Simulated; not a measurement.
Property card for K2NaMoF6

Level of theory: DFT r2SCAN, scalar-relativistic, plane waves, PAW.

Plane waves to 500 eV, a k mesh through Γ of 6×6×6 on the computed 10-atom cell and Gaussian smearing (0.02 eV); collinear spin from starting moments 0 0 0 1.86 0 0 0 0 0 0 μB.

The structure is relaxed at this level of theory with its symmetry kept. Whether it is the stable form of this composition wasn't checked.

```cif
data_structure
_symmetry_space_group_name_H-M 'Fm-3m'
_symmetry_Int_Tables_number 225
_cell_length_a 8.4830
_cell_length_b 8.4830
_cell_length_c 8.4830
_cell_angle_alpha 90.000
_cell_angle_beta 90.000
_cell_angle_gamma 90.000
_cell_volume 610.45
loop_
_atom_site_label
_atom_site_type_symbol
_atom_site_symmetry_multiplicity
_atom_site_Wyckoff_symbol
_atom_site_fract_x
_atom_site_fract_y
_atom_site_fract_z
_atom_site_occupancy
K1 K 8 c 0.25000 0.75000 0.75000 1
Na1 Na 4 b 0.50000 0.00000 0.00000 1
Mo1 Mo 4 a 0.00000 0.00000 0.00000 1
F1 F 24 e 0.24104 0.00000 0.00000 1
```

```json
{
  "Space group": "Fm-3m (No. 225)",
  "Volume per atom": "15.26 Å³",
  "Formation energy from the elements' standard states (uncorrected)": "-2.927 eV/atom",
  "Generalised Kohn–Sham band gap": "3.02 eV, indirect from W to Γ",
  "Löwdin character of the top 1 eV of the valence band": "Mo 4d 78 %, F 2p 20 %",
  "Löwdin character of the lowest 1 eV of the conduction band": "Mo 4d 78 %, F 2p 11 %",
  "Electron masses at the edge by Cartesian direction of the standard setting (m_e; degenerate bands sorted by energy; no spin-orbit coupling)": "x: 14, 5.3, 5.3; y: 14, 5.3, 5.3; z: 14, 5.3, 5.3",
  "Hole masses at the edge by Cartesian direction of the standard setting (m_e; degenerate bands sorted by energy; no spin-orbit coupling)": "x: 4.9; y: over 30; z: 4.9",
  "Bulk modulus": "48 GPa",
  "Its pressure derivative": "5.6",
  "Bader charges (e)": "K (2 in the cell) 0.91, Na (1 in the cell) 0.90, Mo (1 in the cell) 2.07, F (6 in the cell) -0.80",
  "Total moment": "3.00 μB per cell",
  "Site moments (μB; atoms counted from 1 over the whole cell)": "Mo (atom 4) 1.69, F (atom 5) 0.05, F (atom 6) 0.05, F (atom 7) 0.05, F (atom 8) 0.05, F (atom 9) 0.05, F (atom 10) 0.05"
}
```

The state reached may not be the lowest one.

Only this magnetic start was tried.

Cost: 12 of the runs behind this took 5.4 s to 3.6 min of wall time each (median 98 s), on 1 to 2 threads (processor not recorded). Among them: r2SCAN relaxation (4 runs), 2.2 to 2.5 min each on 2 threads; r2SCAN cell relaxation, 3.2 min on 2 threads. Launch command of the longest: `dft run input.yaml --threads 2 --pin off --max-ram 5120MiB --backend cpu --events-out ev --progress --plain --runs-dir out`. This isn't a like-for-like benchmark. The program was a development build.
